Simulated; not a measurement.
NbC: strain and displacement

```xyz
2
Lattice="0.0000 2.2000 2.2000 2.2000 0.0000 2.2000 2.2000 2.2000 0.0000" Properties=species:S:1:pos:R:3 pbc="T T T"
Nb    0.0000    0.0000    0.0000
C     2.2000    2.2000    2.2000
```

Atom numbers follow the list: Nb1, C2.

The geometry is COD entry 1011323, unchecked; take it as a test cell. It is an old determination, and later ones may differ.

Spin polarisation is left out, and whether a magnetic state lies lower isn't shown here.

The calculation used an electronic-structure code, DFT, PBE, PAW with the program's default frozen-core files, scalar-relativistic.

The runs use a Γ-centred 14×14×14 k mesh, Fermi–Dirac smearing of 0.08 eV, cutoff 420 eV, no spin polarisation.

The unchanged cell is at 19.51 GPa.

In a metal, stresses and small energies carry noise from the k mesh.

x, y and z are the Cartesian axes of the cell as listed; fractional coordinates follow a strain, and an engineering shear is twice the off-diagonal strain component.

(1) With this change (equal xy, yz and zx engineering shear strains of -1 %), what becomes of the energy and stress?

With xy engineering shear strain of +1 %: energy change +0.6 meV/atom; stress change (xx, yy, zz, yz, xz, xy) 0.03, 0.03, -0.02, 0.00, 0.00, -1.82 GPa, compression positive.

(2) With this change (atom 1 (Nb) moved by (0.0693, 0.0693, 0.0693) Å), what becomes of the energy and stress and forces?

With equal xy, yz and zx engineering shear strains of -3 %: energy change +17.3 meV/atom; stress change (xx, yy, zz, yz, xz, xy) 0.31, 0.31, 0.31, 5.41, 5.41, 5.41 GPa, compression positive.

(3) With this change (equal xy, yz and zx engineering shear strains of +2 %), what becomes of the energy and stress?

(4) With this change (equal xy, yz and zx engineering shear strains of -2 %), what becomes of the energy and stress?

(5) With this change (equal xy, yz and zx engineering shear strains of +1 %), what becomes of the energy and stress?

With equal xy, yz and zx engineering shear strains of +3 %: energy change +17.2 meV/atom; stress change (xx, yy, zz, yz, xz, xy) 0.31, 0.31, 0.31, -5.57, -5.57, -5.57 GPa, compression positive.

(6) What force constant does this one finite step give for Nb1 along its displacement (all its periodic images move with it)?

Results:

(1) Energy change +1.9 meV/atom; stress change (xx, yy, zz, yz, xz, xy) 0.03, 0.03, 0.03, 1.82, 1.82, 1.82 GPa, compression positive.

(2) Energy change +46.2 meV/atom; stress change (xx, yy, zz, yz, xz, xy) 2.10, 2.10, 2.10, -0.41, -0.41, -0.41 GPa, compression positive; change of the force on Nb1 (-0.884, -0.884, -0.884) eV/Å.

(3) Energy change +7.6 meV/atom; stress change (xx, yy, zz, yz, xz, xy) 0.14, 0.14, 0.14, -3.68, -3.68, -3.68 GPa, compression positive.

(4) Energy change +7.7 meV/atom; stress change (xx, yy, zz, yz, xz, xy) 0.14, 0.14, 0.14, 3.63, 3.63, 3.63 GPa, compression positive.

(5) Energy change +1.9 meV/atom; stress change (xx, yy, zz, yz, xz, xy) 0.03, 0.03, 0.03, -1.83, -1.83, -1.83 GPa, compression positive.

(6) k = −ΔF·u/|u|² = 12.77 eV/Å², so the force pulls the atom back.

Cost: 9 timed runs behind this (inputs of 2 atoms) needed 6 to 24 s of wall time each (median 7.1 s), on one thread of Arm Neoverse N1 or Intel Xeon Platinum 8375C (Ice Lake), where recorded. Launch command of the longest: `dft run input.yaml --threads 1 --pin off --max-ram 3072MiB --backend cpu --events-out ev --progress --plain --runs-dir out`. Some hosts were shared, so the times are rough. The program was a development build.
